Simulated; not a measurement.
MgF2, DFT, LDA, all-electron PAW with datasets made for the crystal, scalar-relativistic, run on 2 threads of Arm Neoverse V1 on a shared host.

The cell comes from COD entry 9007534, which wasn't checked; take it as a given geometry. The listed cell was then made from it by scaling, straining or moving an atom.

Command: `dft run input.yaml --threads 2 --pin off --max-ram 8192MiB --backend cpu --events-out ev --progress --plain --runs-dir out`

```yaml
crystal:
  lattice:
    - [4.6213, 0.0693195, 0.0693195]
    - [0.0693195, 4.6213, 0.0693195]
    - [0.0452385, 0.0452385, 3.0159]
  atoms:
    - { symbol: Mg, position: [0.0, 0.0, 0.0] }
    - { symbol: Mg, position: [0.5, 0.5, 0.5] }
    - { symbol: F, position: [0.3028, 0.3028, 0.0] }
    - { symbol: F, position: [0.1972, 0.8028, 0.5] }
    - { symbol: F, position: [0.6972, 0.6972, 0.0] }
    - { symbol: F, position: [0.8028, 0.1972, 0.5] }
kpoints:
  mp_grid: { grid: [5, 5, 7] }
scf:
  occupations: { method: fermi_dirac, width: 0.02 }
hamiltonian:
  xc: lda
  pseudopotentials: { kind: all_electron, datasets: crystal }
output:
  forces: true
  stress: true
  eigenvalues: true
  efg: { contact_densities: true }
```

How large is the problem that the program sets up?

54 irreducible k-points, 1173 plane waves at Γ, 30 bands.

Estimate the wall time and the peak memory.

14 s of wall time for 9 SCF iterations, with a peak of 0.74 GiB. Times on shared machines scatter by tens of per cent.

And the same cell and mesh by PAW with the default files, asked for forces, stress, eigenvalues, efg, on the same hardware?

3.3 s, peak memory 0.36 GiB.
